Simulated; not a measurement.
Input and command of a plane-wave DFT calculation:

```yaml
crystal:
  lattice:
    - [0.0, 2.72525, 2.72525]
    - [2.72525, 0.0, 2.72525]
    - [2.72525, 2.72525, 0.0]
  atoms:
    - { symbol: Ga, position: [-0.0412806165, -0.0412806165, -0.0170989912] }
    - { symbol: P, position: [0.75, 0.75, 0.75] }
basis:
  ecutwfc: 500
kpoints:
  mp_grid: { grid: [8, 8, 8] }
hamiltonian:
  xc: r2scan
scf:
  occupations: { method: gaussian, width: 0.05 }
output:
  forces: true
  stress: true
  eigenvalues: true
```

```bash
dft run input.yaml --threads 1 --pin off --max-ram 2560MiB --backend cpu --events-out ev --progress --plain --runs-dir out
```

Processor: Arm Neoverse V1, 1 thread, on a host shared with other jobs.

Question: How long does it run, and how much memory does it take?

Answer: About 21 s on 1 thread of Arm Neoverse V1, with other jobs on the host, peak memory 0.52 GiB. It solves 13 bands at 150 k points (the mesh reduced by symmetry) with about 965 plane waves, in 6 SCF iterations.
